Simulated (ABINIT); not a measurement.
Input of an ABINIT 10.8.3 (patched build) run:

Contents of run.abi:

```
# Pseudopotentials
pp_dirpath "./"
pseudos "As.upf, Al.upf"

# Structure
acell 3*1.0
rprim
     0.0000000000     5.3147880182     5.3147880182
     5.3147880182     0.0000000000     5.3147880182
     5.3147880182     5.3147880182     0.0000000000
ntypat 2
znucl 33 13
natom 2
typat 1 2
xred
     0.7500000000     0.7500000000     0.7500000000
     0.0000000000     0.0000000000     0.0000000000
chkprim 0
chksymtnons 0
tolsym 1.0e-6

# Plane-wave basis
ecut 40.0

# k points
kptopt 1
ngkpt 6 6 6
nshiftk 1
shiftk 0.0 0.0 0.0

# Exchange and correlation
ixc 7

# Bands and occupations
nband 13
occopt 3
tsmear 0.05 eV

# SCF cycle
nstep 100
tolvrs 1.0e-10

# Output
iomode 3
prtwf 0
prtden 0
prteig 0
prtebands 0
```

Potentials or basis: PseudoDojo NC SR LDA v0.4.1 standard.

Command:

```sh
$ mpirun --bind-to none -np 4 abinit run.abi > log 2>&1
```

Question: What does it give for the band gap on the k mesh?

Answer: 1.32 eV, indirect (least direct gap 1.99 eV).

Question: What does it give for the pressure?

Answer: -0.1 GPa.

A k mesh can miss the band edges.

Run time: the LDA single point behind this (2 atoms in its input) took 8.6 s of wall time on 4 MPI ranks of Arm Neoverse V1. The host was shared with other jobs, which can slow a run.
